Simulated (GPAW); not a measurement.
# W (Im-3m) in GPAW: settings compared

The runs below take W through relaxation of cell and atoms, with revPBE, BLYP.

Program: GPAW 26.7.0. These are calculated values, not measurements. Logs are shortened: lines on timing, memory, paths and dates and some standing lists are left out, and cuts for length are marked. The log counts tension as positive stress, the text compression.

### 1 The structure

The structure is cubic, space group Im-3m (No. 229). Conventional cell: a = 3.165 Å, b = 3.165 Å, c = 3.165 Å, α = 90.00°, β = 90.00°, γ = 90.00°. W (site symmetry m-3m) is surrounded by 8 W at 2.74 Å.

### 2 Relaxation of cell and atoms, revPBE

run.py

```python
from ase import Atoms
from ase.filters import FrechetCellFilter
from ase.io import write
from ase.optimize import BFGS
from gpaw import GPAW, PW

atoms = Atoms(['W'],
              cell=[[-1.582345, 1.582345, 1.582345],
                    [1.582345, -1.582345, 1.582345],
                    [1.582345, 1.582345, -1.582345]],
              scaled_positions=[[0.0, 0.0, 0.0]],
              pbc=True)

calc = GPAW(mode=PW(600),
            xc='revPBE',
            kpts={'size': (12, 12, 12), 'gamma': True},
            occupations={'name': 'fermi-dirac', 'width': 0.05},
            nbands=16,
            convergence={'density': 1e-05, 'forces': 0.0001},
            maxiter=150,
            txt='gpaw.txt')
atoms.calc = calc
opt = BFGS(FrechetCellFilter(atoms), trajectory='relax.traj', logfile='-')
done = opt.run(fmax=0.02, steps=60)
calc.write('gs.gpw')
write('result.traj', atoms)
print('Converged:', done)
print('Cell:', atoms.cell.cellpar().round(4))
print('Volume:', round(atoms.get_volume(), 4))
print(atoms.get_scaled_positions().round(5))
```

Potentials or basis: the program's PAW data sets (release 1.2.1) made for this functional, pw.

Run with:

```bash
OMP_NUM_THREADS=1 python run.py
```

gpaw.txt:

```text
__  _  _
 | _ |_)|_||  |
 |__||  | ||/\| - 26.7.0

Input parameters:
  mode=PW(ecut=600.0),
  convergence={'density': 1e-05, 'forces': 0.0001},
  kpts=MonkhorstPack(size=(12, 12, 12), gamma=True),
  maxiter=150,
  nbands=16,
  occupations=Occupations(name='fermi-dirac', width=0.05),
  xc=XC(name='revPBE')

Diagonalizing LCAO Hamiltonian
Converting LCAO to pw mode

       W

Atoms  # Å, Bohr magnetons
|   | symbol |        x |        y |        z |    initial magnetic moments |
|---|--------|----------|----------|----------|-----------------------------|
| 0 |      W | 0.000000 | 0.000000 | 0.000000 | ( 0.0000,  0.0000,  0.0000) |

Unit cell  # Å
| periodic |         x |         y |         z |  lengths |     angles |
|----------|-----------|-----------|-----------|----------|------------|
|      yes | -1.582345 |  1.582345 |  1.582345 | 2.740702 | 109.471221 |
|      yes |  1.582345 | -1.582345 |  1.582345 | 2.740702 | 109.471221 |
|      yes |  1.582345 |  1.582345 | -1.582345 | 2.740702 | 109.471221 |

Number of symmetries: 48
Symmetry operations  # r_c * U_cc + t_c -> r_c
|    | kind |            matrix            |
|----|------|------------------------------|
|  0 |  σ   |  1, 1, 1,  0, 0,-1,  0,-1, 0 |
|  1 |  C4  |  1, 1, 1,  0, 0,-1, -1, 0, 0 |
|  2 |  C2  |  1, 1, 1,  0,-1, 0,  0, 0,-1 |
|  3 |  S6  |  1, 1, 1,  0,-1, 0, -1, 0, 0 |
|  4 |  S6  |  1, 1, 1, -1, 0, 0,  0, 0,-1 |
|  5 |  C4  |  1, 1, 1, -1, 0, 0,  0,-1, 0 |
|  6 |  E   |  1, 0, 0,  0, 1, 0,  0, 0, 1 |
|  7 |  σ   |  1, 0, 0,  0, 1, 0, -1,-1,-1 |
|  8 |  σ   |  1, 0, 0,  0, 0, 1,  0, 1, 0 |
[... 149 lines left out ...]
SCF iterations
|iter     | |      energy | eigst |  dens |force |
|---------|-|-------------|-------|-------|------|
|iter:   1| |  -11.342474 | -0.17 |       |      |
|iter:   2| |  -11.307019 | -3.32 | -1.22 |      |
|iter:   3| |  -11.131540 | -2.20 | -1.25 |      |
|iter:   4| |  -11.135206 | -3.70 | -1.94 |      |
|iter:   5| |  -11.136359c| -4.70 | -2.33 |      |
|iter:   6| |  -11.136356c| -6.69 | -3.76 |      |
|iter:   7| |  -11.136357c| -8.12c| -4.25 |      |
|iter:   8| |  -11.136357c| -8.43c| -5.11c|      |
|iter:   9| |  -11.136357c| -9.77c| -5.72c|-24.15c|

Converged in 9 steps
Energy contributions relative to reference atoms: (reference = -438781.139344)

Energy contributions:
  Kinetic:           8.275573
  Coulomb:          -9.855249
  Zero:              0.004496
  External:          0.000000
  Xc:               -9.558874
  Entropy:          -0.004603
  Spinorbit:         0.000000
  ----------------------------
  Free energy:     -11.138658
  Extrapolated:    -11.136357
[... 11 lines left out ...]
|          4 |         5.108 |     2.000 |
|          5 |        13.467 |     2.000 |
[... 8 lines left out ...]
|         14 |        41.448 |     0.000 |
|         15 |        44.676 |     0.000 |

No gap
No difference between direct/indirect transitions

Stress tensor  # eV/Ang^3
|         x |         y |         z |
|-----------|-----------|-----------|
| -0.054075 | -0.000000 |  0.000000 |
| -0.000000 | -0.054075 |  0.000000 |
|  0.000000 |  0.000000 | -0.054075 |

Forces  # eV/Ang
|       x |       y |        z |
|---------|---------|----------|
| 0.00000 | 0.00000 | -0.00000 |  # W    0

Interpolating wave functions to new cell

       W

Atoms  # Å, Bohr magnetons
|   | symbol |        x |        y |         z |    initial magnetic moments |
|---|--------|----------|----------|-----------|-----------------------------|
| 0 |      W | 0.000000 | 0.000000 | -0.000000 | ( 0.0000,  0.0000,  0.0000) |

Unit cell  # Å
| periodic |         x |         y |         z |  lengths |     angles |
|----------|-----------|-----------|-----------|----------|------------|
|      yes | -1.601836 |  1.601836 |  1.601836 | 2.774461 | 109.471221 |
|      yes |  1.601836 | -1.601836 |  1.601836 | 2.774461 | 109.471221 |
|      yes |  1.601836 |  1.601836 | -1.601836 | 2.774461 | 109.471221 |

Number of symmetries: 48
Symmetry operations  # r_c * U_cc + t_c -> r_c
|    | kind |            matrix            |
|----|------|------------------------------|
|  0 |  σ   |  1, 1, 1,  0, 0,-1,  0,-1, 0 |
|  1 |  C4  |  1, 1, 1,  0, 0,-1, -1, 0, 0 |
|  2 |  C2  |  1, 1, 1,  0,-1, 0,  0, 0,-1 |
|  3 |  S6  |  1, 1, 1,  0,-1, 0, -1, 0, 0 |
|  4 |  S6  |  1, 1, 1, -1, 0, 0,  0, 0,-1 |
|  5 |  C4  |  1, 1, 1, -1, 0, 0,  0,-1, 0 |
|  6 |  E   |  1, 0, 0,  0, 1, 0,  0, 0, 1 |
|  7 |  σ   |  1, 0, 0,  0, 1, 0, -1,-1,-1 |
|  8 |  σ   |  1, 0, 0,  0, 0, 1,  0, 1, 0 |
[... 149 lines left out ...]
SCF iterations
|iter     | |      energy | eigst |  dens |force |
|---------|-|-------------|-------|-------|------|
|iter:   1| |  -11.174122 | -1.03 |       |      |
|iter:   2| |  -11.168637 | -4.22 | -1.77 |      |
|iter:   3| |  -11.146120 | -3.27 | -1.81 |      |
|iter:   4| |  -11.146983 | -4.98 | -2.76 |      |
|iter:   5| |  -11.147378c| -6.01 | -3.06 |      |
|iter:   6| |  -11.147377c| -8.37c| -4.20 |      |
|iter:   7| |  -11.147377c| -7.76c| -4.73 |      |
|iter:   8| |  -11.147377c| -9.44c| -6.02c|      |
|iter:   9| |  -11.147377c|-10.47c| -6.44c|-24.66c|

Converged in 9 steps
Energy contributions relative to reference atoms: (reference = -438781.139344)

Energy contributions:
  Kinetic:           2.949833
  Coulomb:          -5.340695
  Zero:              0.003761
  External:          0.000000
  Xc:               -8.758360
  Entropy:          -0.003831
  Spinorbit:         0.000000
  ----------------------------
  Free energy:     -11.149293
  Extrapolated:    -11.147377
[... 11 lines left out ...]
|          4 |         4.671 |     2.000 |
|          5 |        12.886 |     2.000 |
[... 8 lines left out ...]
|         14 |        40.218 |     0.000 |
|         15 |        43.120 |     0.000 |

No gap
No difference between direct/indirect transitions

Stress tensor  # eV/Ang^3
|         x |         y |         z |
|-----------|-----------|-----------|
|  0.016414 | -0.000000 | -0.000000 |
| -0.000000 |  0.016414 |  0.000000 |
| -0.000000 |  0.000000 |  0.016414 |

Forces  # eV/Ang
|       x |        y |        z |
|---------|----------|----------|
| 0.00000 | -0.00000 | -0.00000 |  # W    0

Interpolating wave functions to new cell

       W

Atoms  # Å, Bohr magnetons
|   | symbol |        x |         y |         z |    initial magnetic moments |
|---|--------|----------|-----------|-----------|-----------------------------|
| 0 |      W | 0.000000 | -0.000000 | -0.000000 | ( 0.0000,  0.0000,  0.0000) |

Unit cell  # Å
| periodic |         x |         y |         z |  lengths |     angles |
|----------|-----------|-----------|-----------|----------|------------|
|      yes | -1.597146 |  1.597146 |  1.597146 | 2.766338 | 109.471221 |
|      yes |  1.597146 | -1.597146 |  1.597146 | 2.766338 | 109.471221 |
|      yes |  1.597146 |  1.597146 | -1.597146 | 2.766338 | 109.471221 |

Number of symmetries: 48
Symmetry operations  # r_c * U_cc + t_c -> r_c
|    | kind |            matrix            |
|----|------|------------------------------|
|  0 |  σ   |  1, 1, 1,  0, 0,-1,  0,-1, 0 |
|  1 |  C4  |  1, 1, 1,  0, 0,-1, -1, 0, 0 |
|  2 |  C2  |  1, 1, 1,  0,-1, 0,  0, 0,-1 |
|  3 |  S6  |  1, 1, 1,  0,-1, 0, -1, 0, 0 |
|  4 |  S6  |  1, 1, 1, -1, 0, 0,  0, 0,-1 |
|  5 |  C4  |  1, 1, 1, -1, 0, 0,  0,-1, 0 |
|  6 |  E   |  1, 0, 0,  0, 1, 0,  0, 0, 1 |
|  7 |  σ   |  1, 0, 0,  0, 1, 0, -1,-1,-1 |
|  8 |  σ   |  1, 0, 0,  0, 0, 1,  0, 1, 0 |
[... 149 lines left out ...]
SCF iterations
|iter     | |      energy | eigst |  dens |force |
|---------|-|-------------|-------|-------|------|
|iter:   1| |  -11.150285 | -2.32 |       |      |
|iter:   2| |  -11.149961 | -5.52 | -2.40 |      |
|iter:   3| |  -11.148447c| -4.48 | -2.44 |      |
|iter:   4| |  -11.148473c| -6.24 | -3.39 |      |
|iter:   5| |  -11.148489c| -7.32 | -3.69 |      |
|iter:   6| |  -11.148489c| -8.18c| -5.01c|      |
|iter:   7| |  -11.148489c| -8.94c| -5.35c|-24.60c|

Converged in 7 steps
Energy contributions relative to reference atoms: (reference = -438781.139344)

Energy contributions:
  Kinetic:           4.193423
  Coulomb:          -6.397969
  Zero:              0.003959
  External:          0.000000
  Xc:               -8.945900
  Entropy:          -0.004005
  Spinorbit:         0.000000
  ----------------------------
  Free energy:     -11.150492
  Extrapolated:    -11.148489
[... 11 lines left out ...]
|          4 |         4.774 |     2.000 |
|          5 |        13.023 |     2.000 |
[... 8 lines left out ...]
|         14 |        40.509 |     0.000 |
|         15 |        43.489 |     0.000 |

No gap
No difference between direct/indirect transitions

Stress tensor  # eV/Ang^3
|         x |        y |         z |
|-----------|----------|-----------|
|  0.000428 | 0.000000 | -0.000000 |
|  0.000000 | 0.000428 |  0.000000 |
| -0.000000 | 0.000000 |  0.000428 |

Forces  # eV/Ang
|        x |       y |        z |
|----------|---------|----------|
| -0.00000 | 0.00000 | -0.00000 |  # W    0

# Writing to gs.gpw (mode='')
```

Wall time 20 s (1 thread of Arm Neoverse V2, shared host); peak memory 0.17 GiB.

What came out:

* Free energy: -11.1505 eV
* Relaxed volume: 16.30 Å³/atom
* Relaxed cell: a = 2.766 Å, b = 2.766 Å, c = 2.766 Å, α = 109.47°, β = 109.47°, γ = 109.47°
* Space group after relaxing (to 0.05 Å): Im-3m (No. 229)
* Energy gained by relaxing: 12.1 meV/atom
* Ionic steps: 3
* Pressure after relaxing: -0.1 GPa
* Band gap on the k mesh: none (metal or under the smearing width)

The path:
| step | energy change (eV) | largest force (eV/Å) | pressure (GPa) | volume (Å³) |
| --- | --- | --- | --- | --- |
| 1 | 0.0000 | 0.0000 | 8.66 | 15.85 |
| 2 | -0.0110 | 0.0000 | -2.63 | 16.44 |
| 3 | -0.0121 | 0.0000 | -0.07 | 16.30 |

Final structure:
```
W
1.0
    -1.59715    1.59715    1.59715
     1.59715   -1.59715    1.59715
     1.59715    1.59715   -1.59715
W
1
Direct
  0.00000 0.00000 0.00000
```

Caveat: the real-space grid changes only in steps as the cell moves. The run has no spin-orbit coupling, so splittings on W are missing.

### 3 Relaxation of cell and atoms, BLYP

run.py

```python
from ase.filters import FrechetCellFilter
from ase.io import read, write
from ase.optimize import BFGS
from gpaw import GPAW, PW, setup_paths

setup_paths.insert(0, '.')

atoms = read('POSCAR')

calc = GPAW(mode=PW(600),
            xc='BLYP',
            kpts={'size': (12, 12, 12), 'gamma': True},
            occupations={'name': 'fermi-dirac', 'width': 0.05},
            nbands=16,
            convergence={'density': 1e-05, 'forces': 0.0001},
            eigensolver='davidson',
            maxiter=150,
            txt='gpaw.txt')
atoms.calc = calc
opt = BFGS(FrechetCellFilter(atoms), trajectory='relax.traj', logfile='-')
done = opt.run(fmax=0.02, steps=60)
calc.write('gs.gpw')
write('result.traj', atoms)
print('Converged:', done)
print('Cell:', atoms.cell.cellpar().round(4))
print('Volume:', round(atoms.get_volume(), 4))
print(atoms.get_scaled_positions().round(5))
```

POSCAR

```
W
1.0
   -1.5823450000      1.5823450000      1.5823450000
    1.5823450000     -1.5823450000      1.5823450000
    1.5823450000      1.5823450000     -1.5823450000
W
1
Direct
    0.0000000000      0.0000000000      0.0000000000
```

Potentials or basis: PAW data sets generated in the run's folder for this functional, pw.

Run with:

```bash
gpaw-setup -f BLYP W
OMP_NUM_THREADS=1 python run.py
```

Wall time 21 s (1 thread of Arm Neoverse V2, shared host); peak memory 0.17 GiB.

It converged, with:

```yaml
Free_energy: -9.9274 eV
Relaxed_volume: 16.63 Å³/atom
Relaxed_cell: a = 2.785 Å, b = 2.785 Å, c = 2.785 Å, α = 109.47°, β = 109.47°, γ = 109.47°
Space_group_after_relaxing_to_0.05_Å: Im-3m (No. 229)
Energy_gained_by_relaxing: 32.9 meV/atom
Ionic_steps: 3
Pressure_after_relaxing: -0.2 GPa
Band_gap_on_the_k_mesh: none (metal or under the smearing width)
```

Step by step:
| step | energy change (eV) | largest force (eV/Å) | pressure (GPa) | volume (Å³) |
| --- | --- | --- | --- | --- |
| 1 | 0.0000 | 0.0000 | 14.30 | 15.85 |
| 2 | -0.0305 | 0.0000 | -3.49 | 16.84 |
| 3 | -0.0329 | 0.0000 | -0.18 | 16.63 |

Final structure:
```
W
1.0
    -1.60794    1.60794    1.60794
     1.60794   -1.60794    1.60794
     1.60794    1.60794   -1.60794
W
1
Direct
  0.00000 0.00000 0.00000
```

Levels at points of the mesh, in eV from the Fermi level:
```
           k point  band 3  band 4  band 5  band 6  band 7  band 8  band 9  band 10  band 11  band 12
(0.00, 0.00, 0.00)  -37.88  -37.88   -9.09   -1.15   -1.15   -1.15    2.18     2.18    14.90    14.90
(0.50, 0.50, 0.00)  -38.23  -37.88   -5.80   -3.29    0.84    2.01    2.91     5.70    10.35    11.79
(0.50, 0.50, 0.50)  -38.65  -38.65   -5.30   -5.30    4.79    4.79    4.79     8.10     8.10     8.10
```

Caveat: the real-space grid changes only in steps as the cell moves.
